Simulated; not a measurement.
Band structure of TlI

```yaml
crystal:
  lattice:
    - [2.29100, -6.46000, 0.00000]
    - [2.29100, 6.46000, 0.00000]
    - [0.00000, 0.00000, 5.25100]
  atoms:
    - { symbol: Tl, position: [0.60800, 0.39200, 0.25000] }
    - { symbol: Tl, position: [0.39200, 0.60800, 0.75000] }
    - { symbol: I, position: [0.86670, 0.13330, 0.25000] }
    - { symbol: I, position: [0.13330, 0.86670, 0.75000] }
```

Atom numbers follow the list: Tl1, Tl2, I3, I4.

The cell is COD entry 9008981, as deposited and not checked against the literature; nothing was relaxed.

No spin–orbit coupling, which matters for the heavy atoms here.

Computed with an electronic-structure code, DFT, PBE, all-electron LAPW, scalar-relativistic.

Sampling and basis: a Γ-centred 7×7×6 k mesh, Fermi–Dirac smearing of 0.03 eV, basis error target 1 meV/atom, no spin polarisation.

Points in fractions of the reciprocal vectors of this cell: Γ (0, 0, 0), Y (-0.5, 0.5, 0), C0 (-0.281, 0.719, 0), Σ0 (0.281, 0.281, 0), Z (0, 0, 0.5), A0 (0.281, 0.281, 0.5), E0 (-0.281, 0.719, 0.5), T (-0.5, 0.5, 0.5). The path joins them by straight lines in the order Γ–Y–C0–Σ0–Γ–Z–A0–E0–T; legs that retrace an earlier one aren't tabulated. Energies are in eV from the top of the valence band.

(1) Is there a gap, and where are the band edges?

(2) List the levels between -8 and 6 eV at the symmetry points.

Results:

(1) 2.10 eV, indirect from Z (0, 0, 0.5) to the line Σ0 (0.281, 0.281, 0)–Γ.

(2) 
Γ: -4.34, -3.91, -2.74, -2.27, -1.13, -1.11, -1.09, -0.72, 4.58, 4.97, 5.12, 5.24, 5.70
Y: -5.06, -4.02, -1.75, -1.74, -1.52, -0.70, -0.67, -0.45, 2.72, 4.34, 4.40, 5.54, 5.70, 5.85
C0: -5.50, -4.28, -1.76, -1.24, -1.01, -0.91, -0.56, -0.22, 2.39, 2.48, 2.61, 3.49, 4.27
Σ0: -5.50, -4.28, -1.76, -1.24, -1.01, -0.91, -0.56, -0.22, 2.39, 2.48, 2.61, 3.49, 4.27
Z: -4.97 (×2), -1.94 (×2), -0.76 (×2), 0.00 (×2), 2.97 (×2), 3.96 (×2), 5.49 (×2)
A0: -4.50 (×2), -2.73 (×2), -1.68 (×2), -0.86 (×2), 3.63 (×2), 5.40 (×2)
E0: -4.50 (×2), -2.73 (×2), -1.68 (×2), -0.86 (×2), 3.63 (×2), 5.40 (×2)
T: -5.36 (×2), -0.83 (×2), -0.67 (×2), -0.01 (×2), 2.28 (×2), 4.40 (×2), 4.61 (×2)

Run time: the run behind this (4 atoms in its input) took 2.4 min (wall time) on one thread (processor not recorded). The program was a development build.
